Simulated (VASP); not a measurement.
# CrN (F-43m) in VASP: further runs, part 2 of 2

VASP 6.6.1. The steps go on from the part before.

## 3. Equation of state, LDA, collinear spin, ferromagnetic start, 9.52 Å³/atom (a relaxed cell with its volume scaled by 0.98)

INCAR

```
SYSTEM = CrN
PREC     = Accurate       ! precision mode
ENCUT    = 520            ! plane-wave cutoff, eV
EDIFF    = 1E-6           ! SCF threshold, eV
ISMEAR   = -1             ! smearing method
SIGMA    = 0.05           ! smearing width, eV
LREAL    = .FALSE.        ! projectors in reciprocal space
LASPH    = .TRUE.         ! aspherical terms in the spheres
NELM     = 150            ! most SCF steps
ALGO     = Fast           ! electronic algorithm
ISIF     = 2              ! what is computed and relaxed
LWAVE    = .FALSE.        ! write WAVECAR
LCHARG   = .FALSE.        ! write CHGCAR
ISPIN    = 2              ! spin polarisation
MAGMOM   = 3 0            ! initial moments
LORBIT   = 11             ! projections on sites
LMAXMIX  = 4              ! l up to which the mixer works
GGA      = CA             ! functional
```

KPOINTS

```
regular mesh
0
G
  8 8 8
  0 0 0
```

POSCAR

```
CrN                                     
1.0
   -0.0000000000      2.1193255116      2.1193255116
    2.1193255116     -0.0000000000      2.1193255116
    2.1193255116      2.1193255116      0.0000000000
  Cr              N             
     1     1
Direct
     0.7500000000000000    0.7500000000000000    0.7500000000000000
     0.0000000000000000    0.0000000000000000    1.0000000000000000
```

Potentials or basis: VASP PAW LDA potentials, release 64 (Cr_pv, N).

Launch:

```bash
cat potpaw_LDA.64/Cr_pv/POTCAR potpaw_LDA.64/N/POTCAR > POTCAR
mpirun -np 1 vasp_std > vasp.out
```

It converged, with:

- Free energy: -20.8161 eV
- Pressure: 5.7 GPa
- Band gap on the k mesh: none (metal or under the smearing width)
- Net moment: 1.07 μB per cell
- Site moments: Cr +1.10; N -0.06 μB
- Valence electrons inside the program's atomic spheres: Cr 11.34; N 3.77

Caveat: a cell with one magnetic atom can't hold antiferromagnetic order, which such compounds often take.

## 4. Equation of state, LDA, collinear spin, ferromagnetic start, 9.71 Å³/atom

INCAR is that of step 3.

KPOINTS is that of step 3.

POSCAR

```
CrN                                     
1.0
   -0.0000000000      2.1336457130      2.1336457130
    2.1336457130     -0.0000000000      2.1336457130
    2.1336457130      2.1336457130      0.0000000000
  Cr              N             
     1     1
Direct
     0.7500000000000000    0.7500000000000000    0.7500000000000000
     0.0000000000000000    0.0000000000000000    1.0000000000000000
```

Launch:

```bash
cat potpaw_LDA.64/Cr_pv/POTCAR potpaw_LDA.64/N/POTCAR > POTCAR
mpirun -np 1 vasp_std > vasp.out
```

It converged, with:

- Free energy: -20.8236 eV
- Pressure: 0.2 GPa
- Band gap on the k mesh: none (metal or under the smearing width)
- Net moment: 1.14 μB per cell
- Site moments: Cr +1.18; N -0.06 μB
- Valence electrons inside the program's atomic spheres: Cr 11.28; N 3.75

Caveat: a cell with one magnetic atom can't hold antiferromagnetic order, which such compounds often take.

## 5. Equation of state, LDA, collinear spin, ferromagnetic start, 9.91 Å³/atom (a relaxed cell with its volume scaled by 1.02)

INCAR is that of step 4.

KPOINTS is that of step 4.

POSCAR

```
CrN                                     
1.0
   -0.0000000000      2.1477762289      2.1477762289
    2.1477762289     -0.0000000000      2.1477762289
    2.1477762289      2.1477762289      0.0000000000
  Cr              N             
     1     1
Direct
     0.7500000000000000    0.7500000000000000    0.7500000000000000
     0.0000000000000000    0.0000000000000000    1.0000000000000000
```

Launch:

```bash
cat potpaw_LDA.64/Cr_pv/POTCAR potpaw_LDA.64/N/POTCAR > POTCAR
mpirun -np 1 vasp_std > vasp.out
```

The run converged. Its results:

```yaml
Free_energy: -20.8185 eV
Pressure: -4.8 GPa
Band_gap_on_the_k_mesh: none (metal or under the smearing width)
Net_moment: 1.22 μB per cell
Site_moments: Cr +1.26; N -0.07 μB
Valence_electrons_inside_the_program's_atomic_spheres: Cr 11.22; N 3.74
```

Caveat: a cell with one magnetic atom can't hold antiferromagnetic order, which such compounds often take.

## 6. Equation of state, LDA, collinear spin, ferromagnetic start, 10.10 Å³/atom (a relaxed cell with its volume scaled by 1.04)

INCAR is that of step 5.

KPOINTS is that of step 5.

POSCAR

```
CrN                                     
1.0
   -0.0000000000      2.1617232186      2.1617232186
    2.1617232186     -0.0000000000      2.1617232186
    2.1617232186      2.1617232186      0.0000000000
  Cr              N             
     1     1
Direct
     0.7500000000000000    0.7500000000000000    0.7500000000000000
     0.0000000000000000    0.0000000000000000    1.0000000000000000
```

Potentials or basis: VASP PAW LDA potentials, release 64 (Cr_pv, N).

Launch:

```bash
cat potpaw_LDA.64/Cr_pv/POTCAR potpaw_LDA.64/N/POTCAR > POTCAR
mpirun -np 1 vasp_std > vasp.out
```

Results (log left out):

```
Free energy                                           : -20.8019 eV
Pressure                                              : -9.2 GPa
Band gap on the k mesh                                : none (metal or under the smearing width)
Net moment                                            : 1.29 μB per cell
Site moments                                          : Cr +1.32; N -0.07 μB
Valence electrons inside the program's atomic spheres : Cr 11.17; N 3.73
```

Caveat: a cell with one magnetic atom can't hold antiferromagnetic order, which such compounds often take.

## 7. Equation of state, LDA, collinear spin, ferromagnetic start

Potentials or basis: VASP PAW LDA potentials, release 64 (Cr_pv, N).

No new run: the results of the series are fitted here.

Results:

| Quantity | Value |
| --- | --- |
| Equilibrium volume | 9.73 Å³/atom |
| Bulk modulus | 261 GPa |
| Pressure derivative of the bulk modulus | 5.3 (rough: it moves with the points fitted) |

Energy against volume, from the lowest point:
```csv
volume (Å³/atom),energy (meV/atom)
9.325,14.79
9.519,3.75
9.713,0.00
9.908,2.57
10.102,10.84
```
